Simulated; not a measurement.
All cells below were computed with r2SCAN (plane-wave PAW, no spin polarisation, atoms fixed as given).

Task: Rank them by the largest positive Bader charge, smallest first.
A.
MoS (500 eV, 8×8×5 mesh on the cell that ran, as a rule the primitive one, methfessel-paxton 0.0327 eV)
```
S Mo
1.0
     1.75197    3.03451    0.00000
    -1.75197    3.03451    0.00000
     0.00000    0.00000    5.87585
S Mo
2 2
Cartesian
  0.0000 0.0000 0.0000
  0.0000 0.0000 2.9379
  -0.0002 2.0231 1.4690
  -0.0002 4.0459 4.4069
```
B.
Cs2HgSe2 (500 eV, 3×3×6 mesh on the cell that ran, as a rule the primitive one, fermi-dirac 0.0227 eV)
```
Hg Cs Se
1.0
     8.22560    0.00000    0.00000
     0.00000   10.38157    0.00000
     0.00000    0.00000    4.73463
Hg Cs Se
2 4 4
Direct
  0.50000 0.50000 0.00000
  0.00000 0.00000 0.00000
  0.39222 0.83311 0.50000
  0.60778 0.16689 0.50000
  0.89222 0.66689 0.50000
  0.10778 0.33311 0.50000
  0.23025 0.59445 0.00000
  0.76975 0.40555 0.00000
  0.73025 0.90555 0.00000
  0.26975 0.09445 0.00000
```
C.
In (500 eV, 14×14×14 mesh on the cell that ran, as a rule the primitive one, gaussian 0.1073 eV)
```
In
1.0
    -1.62813    1.62813    2.47712
     1.62813   -1.62813    2.47712
     1.62813    1.62813   -2.47712
In
1
Cartesian
  0.0000 0.0000 0.0000
```

Result: C (+0.00 e), B (+0.79 e), A (+1.07 e).

Origins: Cs2HgSe2, a database entry at a rescaled volume; MoS, a known structure type with other elements, at an estimated volume; In, a database entry at a rescaled volume. Caveats for one or more cells: no spin-orbit coupling, which can shift this gap by tenths of an eV; many states at the Fermi level without spin polarisation, so a magnetic state may lie lower.

Run times: 3 timed runs behind this took 8.9 s to 3 min of wall time each, on one thread (processor not recorded). The program was a development build.
